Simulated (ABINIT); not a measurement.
Set up this calculation in ABINIT 10.8.3 (patched build), as the native input.

```yaml
Task: equation of state
Functional: PBE
Potentials_or_basis: JTH PAW PBE v2.0
Cutoff: 435 eV
k_mesh: 10 × 10 × 6
Occupations: fermi-dirac, width 0.05 eV
Spin: no spin polarisation
Fine-grid_cutoff: 870.764 eV
```

NbW:

```
W Nb
1.0
     1.61743   -2.27363    0.00000
     1.61743    2.27363    0.00000
     0.00000    0.00000    4.59849
W Nb
1 1
Direct
  0.50000 0.50000 0.50000
  0.00000 0.00000 0.00000
```

The cell comes from a database or a generator and needn't be the stable form of this composition.

The input as run:

run.abi

```
ndtset 7
getwfk -1
scalecart1 3*0.9795861087
scalecart2 3*0.9864848297
scalecart3 3*0.9932883884
scalecart4 3*1.0000000000
scalecart5 3*1.0066227096
scalecart6 3*1.0131594038
scalecart7 3*1.0196128224

pp_dirpath "./"
pseudos "W.GGA_PBE-JTH.xml, Nb.GGA_PBE-JTH.xml"

acell 3*1.0 Angstrom
rprim
     1.6174292500    -2.2736268592     0.0000000000
     1.6174292500     2.2736268592     0.0000000000
     0.0000000000     0.0000000000     4.5984946638
ntypat 2
znucl 74 41
natom 2
typat 1 2
xred
     0.5000000000     0.5000000000     0.5000000000
     0.0000000000     0.0000000000     0.0000000000
chkprim 0
chksymtnons 0
tolsym 1.0e-6

ecut 16.0
pawecutdg 32.0
pawxcdev 0

kptopt 1
ngkpt 10 10 6
nshiftk 1
shiftk 0.0 0.0 0.0

ixc 11

nband 18
occopt 3
tsmear 0.05 eV

nstep 100
tolvrs 1.0e-9

iomode 3
prtwf 1
prtden 0
prteig 0
prtebands 0
enunit 1
```

Potentials or basis: JTH PAW PBE v2.0.

Launch:

```console
$ abinit run.abi > log 2>&1
```

It gave:

The equilibrium volume is 16.96 Å³/atom. The bulk modulus at fixed shape and positions is 233 GPa. The pressure derivative of the bulk modulus is 4.1.

Caveat: pressures at fixed basis lie under the slope of the energies; the cell was scaled at fixed shape and fractional positions, which overstates the stiffness of a crystal with free parameters, most of all of layers and chains.

Run time: 3.8 min on 1 thread of Arm Neoverse V2, on a shared host, peak memory 0.19 GiB.
